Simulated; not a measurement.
## Relaxing CsCl-type ZrOs

**What was measured.** A cell as deposited of cubic ZrOs (space group Pm-3m), temperature not stated, from the Crystallography Open Database (1959), has a = 3.263 Å and 17.37 Å³/atom.

Level of theory: DFT, PBE, scalar-relativistic, no spin polarisation; plane waves to 420 eV with PAW datasets, 10×10×10 k-mesh, Gaussian smearing of 0.05 eV; PAW files: the program's generated set soft_2.

The start was a prototype's sites filled with these elements; the Crystallography Open Database holds the compound in this structure.

Starting cell, 1 % over the database's volume:

```
Zr Os
1.0
     3.27384    0.00000    0.00000
     0.00000    3.27384    0.00000
     0.00000    0.00000    3.27384
Zr Os
1 1
Direct
  0.00000 0.00000 0.00000
  0.50000 0.50000 0.50000
```

The steps in volume:

| run | level | k-mesh | kind | V (Å³/atom) | P (GPa) | E − E(final) (meV/atom) | gap on the mesh (eV) |
| --- | --- | --- | --- | --- | --- | --- | --- |
| 1 | PBE | 10×10×10 | fixed cell | 17.54 | 1.4 | 0.5 | metal |
| 2 | PBE | 10×10×10 | fixed cell | 17.71 | -0.6 | 0.1 | metal |
| 3 | PBE | 10×10×10 | fixed cell | 17.66 | 0.0 | 0.0 | metal |

The cell is relaxed to zero pressure at this level.

The final structure (symmetry read at 0.01 Å). It takes space group Pm-3m (No. 221, cubic). Conventional cell: a = 3.281 Å, b = 3.281 Å, c = 3.281 Å, α = 90.00°, β = 90.00°, γ = 90.00°. Around Zr (site symmetry m-3m) lie 8 Os at 2.84 Å. Os (site symmetry m-3m) is surrounded by 8 Zr at 2.84 Å. (Shells end 15 % past the nearest neighbour.)

At the final geometry the gap, band path included, is zero (metallic). The equation of state gives B0 = 211 GPa and B0′ = 4.2. Against the elements' standard states, run alike and uncorrected, the formation energy is -0.55 eV/atom. 

**Comparison.** The computed cell (3.281 Å, 17.66 Å³/atom) differs from the database's by +1.7 % in volume, about +0.6 % in length. PBE usually overestimates volumes by a few per cent. Spin–orbit coupling, left out, also moves the volume of such heavy elements' compounds.

These numbers lack spin–orbit coupling.

Cost: 11 of the runs behind this (PBE single point; inputs of 2 atoms) needed 1.2 to 11 s of wall time each (median 1.8 s), on 2 threads of Arm Neoverse V1. Launch command: `dft run input.yaml --threads 2 --pin off --max-ram 2662MiB --backend cpu --events-out ev --progress --plain --runs-dir out`. The hosts were shared with other jobs. The program was a development build.
